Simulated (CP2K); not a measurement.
MgTe:

```
Te Mg
1.0
     4.20360    0.00000    0.00000
     2.10180    3.64043    0.00000
     2.10180    1.21348    3.43223
Te Mg
1 1
Direct
  0.50000 0.50000 0.50000
  0.00000 0.00000 0.00000
```

The cell comes from a database or a generator and needn't be the stable form of this composition.

Base run:

```yaml
Program: CP2K 2026.2
Functional: PBE
Potentials_or_basis: POTENTIAL_UZH Te GTH-PBE-q6, Mg GTH-PBE-q10; ccGRB-D basis
Density_cutoff: 19048 eV
k_mesh: 8 × 8 × 8
Occupations: fermi-dirac, width 0.05 eV
Spin: no spin polarisation
```

Its results: band gap on the k mesh 0.59 eV, indirect (least direct gap 2.42 eV); pressure 1.8 GPa.

Task: The run is repeated on the same cell with these changes: potentials or basis from POTENTIAL_UZH Te GTH-PBE-q6, Mg GTH-PBE-q10; ccGRB-D basis to POTENTIAL_UZH Te GTH-PBE-q6, Mg GTH-PBE-q10; TZVP-MOLOPT-PBE-GTH basis; basis sets from Te ccGRB-D-q6, Mg ccGRB-D-q10 to Te TZVP-MOLOPT-PBE-GTH-q6, Mg TZVP-MOLOPT-PBE-GTH-q10. What comes out?

Result: Band gap on the k mesh 0.33 eV, indirect (least direct gap 2.09 eV); pressure 2.0 GPa.

Caveats: spin-orbit coupling is left out, which moves the levels of the heavy elements; the basis of atomic orbitals isn't converged, which shifts pressures, moduli and gaps.

A k mesh can miss the band edges.

Of two timed runs behind this (PBE single point; inputs of 2 atoms), the shorter took 22 s of wall time and the longer 25 s, on one thread of Arm Neoverse V2. Launch command: `OMP_NUM_THREADS=1 cp2k.psmp -i mgte_scf.inp -o mgte_scf.out`. The hosts were shared, so the times are rough.
